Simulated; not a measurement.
# SiO2: the band gap up the ladder of functionals

One table from this session's results is given with a row withheld; the runs are named, their logs left out.

Program: an electronic-structure code. PAW datasets, plane waves. Computed at 0 K without zero-point motion; spin polarisation is off.

### The structure to begin with

The cell was relaxed beforehand with r2SCAN.

It is trigonal, R32 (No. 155); a = 7.956 Å, c = 7.849 Å in the conventional setting, 15.94 Å³ an atom. Near Si stand 4 O at 1.61–1.62 Å; near O stand 2 Si at 1.62 Å; near O stand 2 Si at 1.61 Å.

Coordinates:

```
Si O
1.0
     3.97813    2.29677    2.61620
    -3.97813    2.29677    2.61620
     0.00000   -4.59355    2.61620
Si O
3 6
Cartesian
  1.7133 0.0000 3.9243
  -0.8567 1.4838 3.9243
  -0.8567 -1.4838 3.9243
  -1.5152 0.0000 3.9243
  0.7576 -1.3122 3.9243
  0.7576 1.3122 3.9243
  -1.3284 -2.2927 2.6162
  2.6497 -0.0041 2.6162
  -1.3213 2.2968 2.6162
```

Set-up of the first run:

Input file input.yaml:

```yaml
crystal:
  lattice:
    - [3.9781307033, 2.2967748324, 2.6161978115]
    - [-3.9781307033, 2.2967748324, 2.6161978115]
    - [0.0, -4.5935496648, 2.6161978115]
  atoms:
    - { symbol: Si, position: [0.7153431048, 0.2846568952, 0.5] }
    - { symbol: Si, position: [0.5, 0.7153431048, 0.2846568952] }
    - { symbol: Si, position: [0.2846568952, 0.5, 0.7153431048] }
    - { symbol: O, position: [0.3095538613, 0.6904461387, 0.5] }
    - { symbol: O, position: [0.5, 0.3095538613, 0.6904461387] }
    - { symbol: O, position: [0.6904461387, 0.5, 0.3095538613] }
    - { symbol: O, position: [0.0, 0.3339272339, 0.6660727661] }
    - { symbol: O, position: [0.6660727661, 0.0, 0.3339272339] }
    - { symbol: O, position: [0.3339272339, 0.6660727661, 0.0] }
kpoints:
  mp_grid: { grid: [6, 6, 6] }
  band_path:
    path:
      - [[0.0, 0.0, 0.0], [0.5, -3.49360162171e-18, 3.1845894839e-17], [0.5, -0.5, 0.5], [0.3829151471481, -0.6170848528519, 0.3829151471481]]
      - [[0.3829151471481, 0.3829151471481, 0.3829151471481], [0.0, 0.0, 0.0], [0.5, -0.5, -2.530610886572e-34]]
    npoints: 10
hamiltonian:
  xc: pbe
scf:
  occupations: { method: fermi_dirac, width: 0.02 }
  n_extra_bands: 6
output:
  forces: true
  stress: true
  eigenvalues: true
  write_density: true
  write_potential: true
  elf: true
  volumetric_format: npy
```

Command:

```sh
> dft run input.yaml --threads 4 --pin off --max-ram 6451MiB --backend cpu --events-out ev --progress --plain --runs-dir out
```

Among the steps run: Band structure with PBE; r2SCAN; HSE06 at the same geometry; PBE0.

One table of the session follows, with a row left open; its other results are not shown here.

| level | gap (eV) |
| --- | --- |
| PBE | 5.70 |
| r2SCAN | ? |
| HSE06 | 7.46 |
| PBE0 | 8.22 |

Estimate the missing values for r2SCAN.

The run gave: gap (eV): 6.35. In the column «gap (eV)» it lies between PBE (5.70) and HSE06 (7.46).

Meshes: PBE 6×6×6, r2SCAN 6×6×6, HSE06 4×4×4, PBE0 4×4×4

PBE gives the least gap, 5.70 eV, and PBE0 the largest, 8.22 eV. Against HSE06, PBE is short by 1.76 eV, at 76 % of it, and r2SCAN 85 %. PBE0 lies 0.77 eV above HSE06, which differs from it by screening the long-range exchange.

To keep in mind: Warnings in the runs' records: xc potential rough in thin density, stress exchange threshold loose, stress scf threshold loose.

Wall times with 9 atoms in the input: PBE band structure, 5 s; r2SCAN single point, 5.2 s; PBE0 single point, 46 s; HSE06 single point, 67 s. They ran on 4 threads of Intel Xeon 6975P-C (Granite Rapids). Each time covers all that its run computed. The hosts were shared, so the times are rough. The program was a development build.
